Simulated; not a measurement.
The system is MnPt.

```xyz
2
Lattice="2.8300 0.0000 0.0000 0.0000 2.8300 0.0000 0.0000 0.0000 3.6600" Properties=species:S:1:pos:R:3 pbc="T T T"
Pt    1.4150    1.4150    1.8300
Mn    0.0000    0.0000    0.0000
```

* Program: an electronic-structure code
* Task: relaxation of cell and atoms
* Functional: HSE06
* Potentials or basis: built-in PAW
* Cutoff: 420 eV (not typed: the program's choice for these potentials)
* k mesh: 5 × 5 × 4
* Occupations: fermi-dirac, width 0.05 eV
* Spin: collinear spin, ferromagnetic start
* Starting moments: [0.0, 4.0] μB

At the start: volume 14.66 Å³/atom.

Problem. How do energy, volume and symmetry change on relaxing?

Solution. It ends after 6 steps and the volume is 15.38 Å³/atom (+5.0 %); space group P4/mmm (No. 123, to 0.05 Å); moment 4.71 μB per cell.

Step by step:
| step | energy change (eV) | largest force (eV/Å) | volume (Å³) |
| --- | --- | --- | --- |
| 1 | 0.0000 | 0.0000 | 29.31 |
| 2 | -0.1518 | 0.0000 | 31.06 |
| 3 | -0.1647 | 0.0000 | 30.90 |
| 4 | -0.1651 | 0.0000 | 30.78 |
| 5 | -0.1651 | 0.0000 | 30.77 |
| 6 | -0.1663 | 0.0000 | 30.77 |

Final structure:
```xyz
2
Lattice="2.9967 0.0000 0.0000 0.0000 2.9967 0.0000 0.0000 0.0000 3.4262" Properties=species:S:1:pos:R:3 pbc="T T T"
Pt    1.4984    1.4984    1.7131
Mn    0.0000    0.0000    0.0000
```

Caveat: the k mesh is coarse (spacing up to 0.44 Å⁻¹), so the values aren't converged, least of all with exact exchange; the magnetic or orbital state may not be the lowest; the plane-wave basis is chosen anew once the cell has moved, so the energies of steps on either side of that aren't comparable; the PAW data sets come from PBE, with cores solved anew for the run's functional, which leaves a small shift of forces and pressure.

Time and hardware: the HSE06 cell relaxation behind this (2 atoms in its input) took 99 s on 2 threads of Arm Neoverse V2, with a peak memory of 0.85 GiB. Launch command: `dft run input.yaml --threads 2 --pin off --max-ram 5632MiB --backend cpu --events-out ev --progress --plain --runs-dir out`. The host was shared, and the program was a development build.
